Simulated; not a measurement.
**MoS2 under changes of volume**

One of the cells (17.750 Å³/atom); the others are scaled copies at fixed shape and fractional positions:

```
Mo S
1.0
     1.58550    0.91539    6.11500
    -1.58550    0.91539    6.11500
     0.00000   -1.83078    6.11500
Mo S
1 2
Cartesian
  0.0000 0.0000 0.0000
  0.0000 0.0000 4.5862
  0.0000 0.0000 13.7587
```

Measurements of this composition are mostly on another form, of space group No. 194.

| Quantity | Value |
| --- | --- |
| Program | unnamed code |
| Functional | r2SCAN |
| Potentials or basis | all-electron LAPW, scalar-relativistic |
| Cutoff | 246 eV (chosen from the basis error) |
| Basis error allowed | 0.002 eV/atom |
| k mesh | 10 × 10 × 10 |
| Occupations | fermi-dirac, width 0.05 eV |
| Spin | no spin polarisation |

```csv
volume (Å³/atom),energy over the lowest point (meV/atom),pressure (GPa),largest force (eV/Å)
16.685,100.94,18.9,2.025
17.040,63.93,14.5,1.584
17.395,36.21,10.6,1.175
17.750,?,?,?
18.105,5.02,3.8,0.443
18.460,0.00,0.9,0.116
18.815,1.12,-1.8,0.189
```

Problem. What does the run at 17.750 Å³/atom give?

Solution. Energy over the lowest point 16.84 meV/atom; pressure 7.0 GPa; largest force 0.796 eV/Å.

Worked out: A Birch-Murnaghan fit of order 3 (a polynomial in V^(-2/3)) to the other rows has its minimum at 18.57 Å³/atom with B0 = V·E''(V) = 140 GPa and B' = 4.3 at fixed shape and positions, which overstates the stiffness. It gives 16.84 meV/atom at 17.750 Å³/atom, against the run's 16.84, and -dE/dV = 7.0 GPa, against 7.0.

Energies are extrapolated to zero smearing.

Caveats: the cell's inner coordinates are idealised or old, which leaves forces on the atoms.

Time and hardware: 7 timed runs behind this (r2SCAN single point; inputs of 3 atoms) took 29 to 31 s of wall time each (median 30 s), on 2 threads of Arm Neoverse V1. Launch command: `dft run input.yaml --threads 2 --pin off --max-ram 6144MiB --backend cpu --events-out ev --progress --plain --runs-dir out`. The hosts were shared, and the program was a development build.
